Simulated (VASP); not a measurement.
VSe2:

```
CELL_PARAMETERS angstrom
3.35500 0.00000 0.00000
-1.67750 2.90552 0.00000
0.00000 0.00000 6.13400
ATOMIC_POSITIONS crystal
V 0.00000 0.00000 0.00000
Se 0.33333 0.66667 0.25000
Se 0.66667 0.33333 0.75000
```

Base run:

```yaml
Program: VASP 6.6.1
Functional: PBE
Potentials_or_basis: VASP PAW PBE potentials, release 64 (V_sv, Se)
Cutoff: 520 eV
k_mesh: 7 × 7 × 3
Occupations: gaussian, width 0.05 eV
Spin: no spin polarisation
Hubbard_terms: V d U = 1.0 eV
```

Its results: band gap on the k mesh none (metal or under the smearing width); pressure 2.8 GPa; largest force 0.444 eV/Å.

Problem. The run is repeated on the same cell with these changes: spin from no spin polarisation to collinear spin, twin_end start; further incar settings from ALGO = Normal; EDIFF = 1e-06; NBANDS = 20 to ALGO = Fast; EDIFF = 1e-06; NBANDS = 24. What comes out?

Solution. Band gap on the k mesh none (metal or under the smearing width); pressure 4.1 GPa; net moment 0.77 μB per cell; site moments V +0.88; Se -0.08 μB; largest force 0.439 eV/Å.

Caveats: this functional lacks dispersion, which binds the layers, so the pressure and a relaxed spacing across them are unreliable; U without spin polarisation on a metal has little footing (some runs).

Run times: of two timed runs behind this (PBE+U single point; inputs of 3 atoms), the shorter took 32 s of wall time and the longer 84 s, on one MPI rank of Intel Xeon Platinum 8259CL (Skylake/Cascade Lake). Launch command: `mpirun -np 1 vasp_std > vasp.out`. The hosts were shared with other jobs.
